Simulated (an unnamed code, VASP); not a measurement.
NiO: VASP beside the unnamed code

```
Ni O
1.0
     0.00000    2.07744    2.07744
     2.07744    0.00000    2.07744
     2.07744    2.07744    0.00000
Ni O
1 1
Direct
  0.00000 0.00000 0.00000
  0.50000 0.50000 0.50000
```

Alike in both runs: task single point; functional PBE; k mesh 14 × 14 × 14; occupations gaussian, width 0.05 eV; no spin polarisation.

```csv
,VASP,unnamed code
version,VASP 6.6.1,unnamed code
potentials or method,"VASP PAW PBE potentials, release 64 (Ni, O)","scalar-relativistic, plane waves, PAW"
plane-wave cutoff (eV),520,420
valence electrons in the cell,16,24
```

VASP gave:

```
gap on the k mesh at the Fermi level (eV) : none
pressure (GPa)                            : 0.8
```

Task: Estimate the unnamed code's values.

Result: gap on the k mesh at the Fermi level (eV): none; pressure (GPa): 0.7.

A gap of «none» marks a metal or a gap that the smearing closes. The two sets of potentials don't hold the same shells in valence.

Caveats: the run has no spin polarisation; semilocal functionals often make such compounds metallic where correlation or magnetic order opens a gap, which also shifts bond lengths. Spin polarisation is off, so any magnetic state and its effect on volume and gap are missing.

Run times:

|  | VASP | unnamed code |
| --- | --- | --- |
| wall time | not given | 1 s |
| run on | 1 core | 1 thread |
| processor | Intel Xeon Platinum 8488C (Sapphire Rapids) | Intel Xeon 6975P-C (Granite Rapids) |
| launch command | `mpirun -np 1 vasp_std > vasp.out` | `dft run input.yaml --threads 1 --pin off --max-ram 2560MiB --backend cpu --events-out ev --progress --plain --runs-dir out` |

Each time is that of a single run on a shared host, so it is rough. A time includes anything else that the run computed. The unnamed code was a development build.
